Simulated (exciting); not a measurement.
# NbRu (Pm-3m) in exciting: further runs, part 2 of 2

exciting sodium. Earlier steps stand in the parts before.

## Step 3: Equation of state, PBEsol (libxc), 15.17 Å³/atom (volume scaled by 0.94)

The input, input.xml:

```xml
<input>
  <title>NbRu</title>
  <structure speciespath="./" tshift="false" cartesian="true">
    <crystal scale="1.88972612463">
      <basevect>3.119002170200 0.000000000000 0.000000000000</basevect>
      <basevect>0.000000000000 3.119002170200 0.000000000000</basevect>
      <basevect>0.000000000000 0.000000000000 3.119002170200</basevect>
    </crystal>
    <species speciesfile="Ru.xml" rmt="2.3">
      <atom coord="2.947029941896 2.947029941896 2.947029941896"/>
    </species>
    <species speciesfile="Nb.xml" rmt="2.3">
      <atom coord="0.000000000000 0.000000000000 0.000000000000"/>
    </species>
  </structure>
  <groundstate do="fromscratch" ngridk="8 8 8" rgkmax="9" gmaxvr="14" lmaxapw="10" lmaxmat="10" lmaxvr="8" stype="Gaussian" swidth="0.00367493" nempty="18" ValenceRelativity="iora*" epsengy="1e-05" epspot="1e-05" maxscl="60" outputlevel="normal">
    <libxc exchange="XC_GGA_X_PBE_SOL" correlation="XC_GGA_C_PBE_SOL"/>
  </groundstate>
</input>
```

Potentials or basis: all-electron LAPW+lo, shipped species files, valence relativity iora*.

On the command line:

```bash
OMP_NUM_THREADS=1 exciting_smp
```

INFO.OUT:

```text
================================================================================
EXCITING SODIUM started
[... 10 lines left out ...]

 Lattice vectors (cartesian) :
      5.8940598838      0.0000000000      0.0000000000
      0.0000000000      5.8940598838      0.0000000000
      0.0000000000      0.0000000000      5.8940598838

 Reciprocal lattice vectors (cartesian) :
      1.0660199304      0.0000000000      0.0000000000
      0.0000000000      1.0660199304      0.0000000000
      0.0000000000      0.0000000000      1.0660199304

 Unit cell volume                           :     204.7592980003
 Brillouin zone volume                      :       1.2114234414

 Species :    1 (Ru)
     parameters loaded from                 :    Ru.xml
     name                                   :    ruthenium
     nuclear charge                         :     -44.00000000
     electronic charge                      :      44.00000000
     atomic mass                            :  184239.33920000
     muffin-tin radius                      :       2.30000000
     # of radial points in muffin-tin       :     400

     atomic positions (cartesian) :
       1 :   2.94702994  2.94702994  2.94702994

 Species :    2 (Nb)
     parameters loaded from                 :    Nb.xml
     name                                   :    niobium
     nuclear charge                         :     -41.00000000
     electronic charge                      :      41.00000000
     atomic mass                            :  169357.97030000
     muffin-tin radius                      :       2.30000000
     # of radial points in muffin-tin       :     400

     atomic positions (cartesian) :
       1 :   0.00000000  0.00000000  0.00000000

 Total number of atoms per unit cell        :       2

 Spin treatment                             :    spin-unpolarised

 Number of Bravais lattice symmetries       :      48
 Number of crystal symmetries               :      48

 k-point grid                               :       8    8    8
 Total number of k-points                   :      35
 k-point set is reduced with crystal symmetries

 R^MT_min * |G+k|_max (rgkmax)              :       9.00000000
 Species with R^MT_min                      :       1 (Ru)
 Maximum |G+k| for APW functions            :       3.91304348
 Maximum |G| for potential and density      :      14.00000000

 G-vector grid sizes                        :      27    27    27
 Total number of G-vectors                  :    9459

 Maximum angular momentum used for
     APW functions                          :      10
     computing H and O matrix elements      :      10
     potential and density                  :       8
     inner part of muffin-tin               :       2

 Total nuclear charge                       :     -85.00000000
 Total electronic charge                    :      85.00000000
 Total core charge                          :      56.00000000
 Total valence charge                       :      29.00000000

 Number of empty states                     :      18
 Total number of valence states             :      33

 Maximum Hamiltonian size                   :     242
 Maximum number of plane-waves              :     216
 Total number of local-orbitals             :      26

 Exchange-correlation type                  :     100
     libxc; exchange: Perdew, Burke & Ernzerhof SOL; correlation: Perdew, Burke & Ernzerhof SOL (see libxc for references)

 Smearing scheme                            :    Gaussian
 Smearing width                             :       0.00367493

 Using multisecant Broyden potential mixing
[... 16 lines left out ...]
+ SCF iteration number :    1                                                  +
++++++++++++++++++++++++++++++++++++++++++++++++++++++++++++++++++++++++++++++++
 Total energy                               :     -8331.95598933
 _______________________________________________________________
 Fermi energy                               :         0.55281137
 Kinetic energy                             :      8673.50261068
 Coulomb energy                             :    -16757.32476828
 Exchange energy                            :      -243.07229342
 Correlation energy                         :        -5.06153831
[... 391 lines left out ...]
 Electron charges :
     core                                   :        56.00000000
     core leakage                           :         0.00000959
     valence                                :        29.00000000
     interstitial                           :         4.45316470
     charge in muffin-tin spheres :
                  atom     1    Ru          :        42.12820584
                  atom     2    Nb          :        38.41862947
     total charge in muffin-tins            :        80.54683530
     total charge                           :        85.00000000

 RMS change in effective potential (target) :  0.134196E-07  ( 0.100000E-04)
 Absolute change in total energy   (target) :  0.590934E-05  ( 0.100000E-04)
 Charge distance                   (target) :  0.595098E-08  ( 0.100000E-04)

++++++++++++++++++++++++++++++++++++++++++++++++++++++++++++++++++++++++++++++++
| Convergency criteria checked for the last 2 iterations                       +
| Convergence targets achieved. Performing final SCF iteration                 +
++++++++++++++++++++++++++++++++++++++++++++++++++++++++++++++++++++++++++++++++
 Total energy                               :     -8347.96881914
 _______________________________________________________________
 Fermi energy                               :         0.52640162
 Kinetic energy                             :      8663.90206433
 Coulomb energy                             :    -16763.32774361
 Exchange energy                            :      -243.48124872
 Correlation energy                         :        -5.06189113

 DOS at Fermi energy (states/Ha/cell)       :       104.65054899

 Electron charges :
     core                                   :        56.00000000
     core leakage                           :         0.00000959
     valence                                :        29.00000000
     interstitial                           :         4.45316465
     charge in muffin-tin spheres :
                  atom     1    Ru          :        42.12820591
                  atom     2    Nb          :        38.41862943
     total charge in muffin-tins            :        80.54683535
     total charge                           :        85.00000000

++++++++++++++++++++++++++++++++++++++++++++++++++++++++++++++++++++++++++++++++
[... 12 lines left out ...]
| EXCITING SODIUM stopped                                                      =
================================================================================
```

WARNINGS.OUT:

```text
Inversion symmetry is present. Consider using input%groundstate%solver%type = "inversionsymmetry"
```

Results:

```
Free energy                                       : -227159.8231 eV
Band gap on the k mesh                            : none (metal or under the smearing width)
All electrons inside the program's atomic spheres : Ru 42.13; Nb 38.42 (radii Ru 2.3, Nb 2.3 bohr)
Density of states at the Fermi level              : 3.85 states/eV per cell
```

Caveat: the log's total energy holds no entropy term; the free energy is that total less TS from the occupations.

## Step 4: Equation of state, PBEsol (libxc), 15.49 Å³/atom (volume scaled by 0.96)

input.xml: that of step 3 with these lines changed.

```diff
@@ -4,8 +4,8 @@
     <crystal scale="1.88972612463">
-      <basevect>3.119002170200 0.000000000000 0.000000000000</basevect>
-      <basevect>0.000000000000 3.119002170200 0.000000000000</basevect>
-      <basevect>0.000000000000 0.000000000000 3.119002170200</basevect>
+      <basevect>3.140967697900 0.000000000000 0.000000000000</basevect>
+      <basevect>0.000000000000 3.140967697900 0.000000000000</basevect>
+      <basevect>0.000000000000 0.000000000000 3.140967697900</basevect>
     </crystal>
     <species speciesfile="Ru.xml" rmt="2.3">
-      <atom coord="2.947029941896 2.947029941896 2.947029941896"/>
+      <atom coord="2.967784357664 2.967784357664 2.967784357664"/>
     </species>
```

On the command line:

```bash
OMP_NUM_THREADS=1 exciting_smp
```

The run converged. Its results:

```yaml
Free_energy: -227159.8342 eV
Band_gap_on_the_k_mesh: none (metal or under the smearing width)
All_electrons_inside_the_program's_atomic_spheres: Ru 42.10; Nb 38.38 (radii Ru 2.3, Nb 2.3 bohr)
Density_of_states_at_the_Fermi_level: 3.96 states/eV per cell
```

Caveat: the log's total energy holds no entropy term; the free energy is that total less TS from the occupations.

## Step 5: Equation of state, PBEsol (libxc), 15.82 Å³/atom (volume scaled by 0.98)

input.xml: that of step 4 with these lines changed.

```diff
@@ -4,8 +4,8 @@
     <crystal scale="1.88972612463">
-      <basevect>3.140967697900 0.000000000000 0.000000000000</basevect>
-      <basevect>0.000000000000 3.140967697900 0.000000000000</basevect>
-      <basevect>0.000000000000 0.000000000000 3.140967697900</basevect>
+      <basevect>3.162630228600 0.000000000000 0.000000000000</basevect>
+      <basevect>0.000000000000 3.162630228600 0.000000000000</basevect>
+      <basevect>0.000000000000 0.000000000000 3.162630228600</basevect>
     </crystal>
     <species speciesfile="Ru.xml" rmt="2.3">
-      <atom coord="2.967784357664 2.967784357664 2.967784357664"/>
+      <atom coord="2.988252482758 2.988252482758 2.988252482758"/>
     </species>
```

On the command line:

```bash
OMP_NUM_THREADS=1 exciting_smp
```

It converged, with:

| Item | Value |
| --- | --- |
| Free energy | -227159.8242 eV |
| Band gap on the k mesh | none (metal or under the smearing width) |
| All electrons inside the program's atomic spheres | Ru 42.07; Nb 38.35 (radii Ru 2.3, Nb 2.3 bohr) |
| Density of states at the Fermi level | 4.05 states/eV per cell |

Caveat: the log's total energy holds no entropy term; the free energy is that total less TS from the occupations.

## Step 6: Equation of state, PBEsol (libxc), 16.14 Å³/atom

input.xml: that of step 5 with these lines changed.

```diff
@@ -4,8 +4,8 @@
     <crystal scale="1.88972612463">
-      <basevect>3.162630228600 0.000000000000 0.000000000000</basevect>
-      <basevect>0.000000000000 3.162630228600 0.000000000000</basevect>
-      <basevect>0.000000000000 0.000000000000 3.162630228600</basevect>
+      <basevect>3.184000000000 0.000000000000 0.000000000000</basevect>
+      <basevect>0.000000000000 3.184000000000 0.000000000000</basevect>
+      <basevect>0.000000000000 0.000000000000 3.184000000000</basevect>
     </crystal>
     <species speciesfile="Ru.xml" rmt="2.3">
-      <atom coord="2.988252482758 2.988252482758 2.988252482758"/>
+      <atom coord="3.008443990404 3.008443990404 3.008443990404"/>
     </species>
```

Potentials or basis: all-electron LAPW+lo, shipped species files, valence relativity iora*.

On the command line:

```bash
OMP_NUM_THREADS=1 exciting_smp
```

The run converged. Its results:

- Free energy: -227159.7949 eV
- Band gap on the k mesh: none (metal or under the smearing width)
- All electrons inside the program's atomic spheres: Ru 42.04; Nb 38.32 (radii Ru 2.3, Nb 2.3 bohr)
- Density of states at the Fermi level: 4.13 states/eV per cell

Caveat: the log's total energy holds no entropy term; the free energy is that total less TS from the occupations.

## Step 7: Equation of state, PBEsol (libxc), 16.46 Å³/atom (volume scaled by 1.02)

input.xml: that of step 6 with these lines changed.

```diff
@@ -4,8 +4,8 @@
     <crystal scale="1.88972612463">
-      <basevect>3.184000000000 0.000000000000 0.000000000000</basevect>
-      <basevect>0.000000000000 3.184000000000 0.000000000000</basevect>
-      <basevect>0.000000000000 0.000000000000 3.184000000000</basevect>
+      <basevect>3.205086707200 0.000000000000 0.000000000000</basevect>
+      <basevect>0.000000000000 3.205086707200 0.000000000000</basevect>
+      <basevect>0.000000000000 0.000000000000 3.205086707200</basevect>
     </crystal>
     <species speciesfile="Ru.xml" rmt="2.3">
-      <atom coord="3.008443990404 3.008443990404 3.008443990404"/>
+      <atom coord="3.028368041143 3.028368041143 3.028368041143"/>
     </species>
```

On the command line:

```bash
OMP_NUM_THREADS=1 exciting_smp
```

It converged, with:

```yaml
Free_energy: -227159.7491 eV
Band_gap_on_the_k_mesh: none (metal or under the smearing width)
All_electrons_inside_the_program's_atomic_spheres: Ru 42.01; Nb 38.29 (radii Ru 2.3, Nb 2.3 bohr)
Density_of_states_at_the_Fermi_level: 4.22 states/eV per cell
```

Caveat: the log's total energy holds no entropy term; the free energy is that total less TS from the occupations.

## Step 8: Equation of state, PBEsol (libxc), 16.79 Å³/atom (volume scaled by 1.04)

input.xml: that of step 7 with these lines changed.

```diff
@@ -4,8 +4,8 @@
     <crystal scale="1.88972612463">
-      <basevect>3.205086707200 0.000000000000 0.000000000000</basevect>
-      <basevect>0.000000000000 3.205086707200 0.000000000000</basevect>
-      <basevect>0.000000000000 0.000000000000 3.205086707200</basevect>
+      <basevect>3.225899541800 0.000000000000 0.000000000000</basevect>
+      <basevect>0.000000000000 3.225899541800 0.000000000000</basevect>
+      <basevect>0.000000000000 0.000000000000 3.225899541800</basevect>
     </crystal>
     <species speciesfile="Ru.xml" rmt="2.3">
-      <atom coord="3.028368041143 3.028368041143 3.028368041143"/>
+      <atom coord="3.048033319779 3.048033319779 3.048033319779"/>
     </species>
```

On the command line:

```bash
OMP_NUM_THREADS=1 exciting_smp
```

It converged, with:

| Item | Value |
| --- | --- |
| Free energy | -227159.6875 eV |
| Band gap on the k mesh | none (metal or under the smearing width) |
| All electrons inside the program's atomic spheres | Ru 41.99; Nb 38.27 (radii Ru 2.3, Nb 2.3 bohr) |
| Density of states at the Fermi level | 4.30 states/eV per cell |

Caveat: the log's total energy holds no entropy term; the free energy is that total less TS from the occupations.

## Step 9: Equation of state, PBEsol (libxc), 17.11 Å³/atom (volume scaled by 1.06)

input.xml: that of step 8 with these lines changed.

```diff
@@ -4,8 +4,8 @@
     <crystal scale="1.88972612463">
-      <basevect>3.225899541800 0.000000000000 0.000000000000</basevect>
-      <basevect>0.000000000000 3.225899541800 0.000000000000</basevect>
-      <basevect>0.000000000000 0.000000000000 3.225899541800</basevect>
+      <basevect>3.246447226600 0.000000000000 0.000000000000</basevect>
+      <basevect>0.000000000000 3.246447226600 0.000000000000</basevect>
+      <basevect>0.000000000000 0.000000000000 3.246447226600</basevect>
     </crystal>
     <species speciesfile="Ru.xml" rmt="2.3">
-      <atom coord="3.048033319779 3.048033319779 3.048033319779"/>
+      <atom coord="3.067448068162 3.067448068162 3.067448068162"/>
     </species>
```

Potentials or basis: all-electron LAPW+lo, shipped species files, valence relativity iora*.

On the command line:

```bash
OMP_NUM_THREADS=1 exciting_smp
```

The run converged. Its results:

| Property | Result |
| --- | --- |
| Free energy | -227159.6127 eV |
| Band gap on the k mesh | none (metal or under the smearing width) |
| All electrons inside the program's atomic spheres | Ru 41.97; Nb 38.24 (radii Ru 2.3, Nb 2.3 bohr) |
| Density of states at the Fermi level | 4.40 states/eV per cell |

Caveat: the log's total energy holds no entropy term; the free energy is that total less TS from the occupations.

## Step 10: Equation of state, PBEsol (libxc)

This run uses another cell than the first one, of 16.14 Å³/atom, 0.800 times its volume.

Potentials or basis: all-electron LAPW+lo, shipped species files, valence relativity iora*.

This step only gathers the single runs of the series.

Results:

```
Equilibrium volume                      : 15.50 Å³/atom
Bulk modulus                            : 253 GPa
Pressure derivative of the bulk modulus : 4.3
```

Energy against volume, from the lowest point:
```tsv
volume (Å³/atom)	energy (meV/atom)
15.171	5.54
15.494	0.00
15.817	5.01
16.139	19.65
16.462	42.58
16.785	73.36
17.108	110.78
```
